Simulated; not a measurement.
**HfB₂ in the AlB2-type structure**

Computed with an electronic-structure code (plane waves, PAW, 420 eV cutoff): PBEsol, scalar-relativistic, no spin polarisation, Γ-centred 12×12×10 mesh, 0.05 eV Gaussian smearing; PAW files: the program's generated set soft_2.

```cif
data_structure
_symmetry_space_group_name_H-M 'P 1'
_symmetry_Int_Tables_number 1
_cell_length_a 3.1275
_cell_length_b 3.1275
_cell_length_c 3.4467
_cell_angle_alpha 90.000
_cell_angle_beta 90.000
_cell_angle_gamma 120.000
_cell_volume 29.20
loop_
_atom_site_label
_atom_site_type_symbol
_atom_site_fract_x
_atom_site_fract_y
_atom_site_fract_z
_atom_site_occupancy
Hf1 Hf 0.00000 0.00000 0.00000 1
B1 B 0.33333 0.66667 0.50000 1
B2 B 0.66667 0.33333 0.50000 1
```

The start was a prototype's sites filled with these elements; the Crystallography Open Database holds the compound in this structure.

The cell is relaxed to zero pressure at this level.

* Space group: P6/mmm (No. 191)
* Volume: 9.73 Å³/atom
* f electrons (orthogonalised atomic orbitals): Hf 13.99
* Bulk modulus (Birch–Murnaghan): 261 GPa
* Pressure derivative B0′: 4.0

Fill in the band gap (PBEsol).

zero (metallic).

Fill in the formation energy from the elements (0 K, uncorrected) (PBEsol).

-1.08 eV/atom.

**What was measured.** A cell as deposited of hexagonal HfB2 (space group P6/mmm), temperature not stated, from the Crystallography Open Database (1967, doi:10.1016/0022-3115(67)90724-6), has a, c = 3.140, 3.480 Å and 9.90 Å³/atom.

**Against experiment.** PBEsol gives 3.128, 3.447 Å and 9.73 Å³/atom, −1.7 % in volume (−0.6 % in length) from the database's cell. PBEsol was built to cure PBE's overestimate of volumes, and the static lattice lacks thermal expansion. Spin–orbit coupling, left out, also moves the volume of such heavy elements' compounds.

For elements this heavy, spin–orbit coupling would shift levels and gaps; it isn't included here.

Wall-clock times with 3 atoms in the input, where recorded: PBEsol single point, 1.9 s; PBEsol fixed-volume relaxation (4 runs), 2.5 to 2.6 s each. They ran on 4 threads (processor not recorded). The times give a sense of scale, and aren't a controlled comparison. The program was a development build.
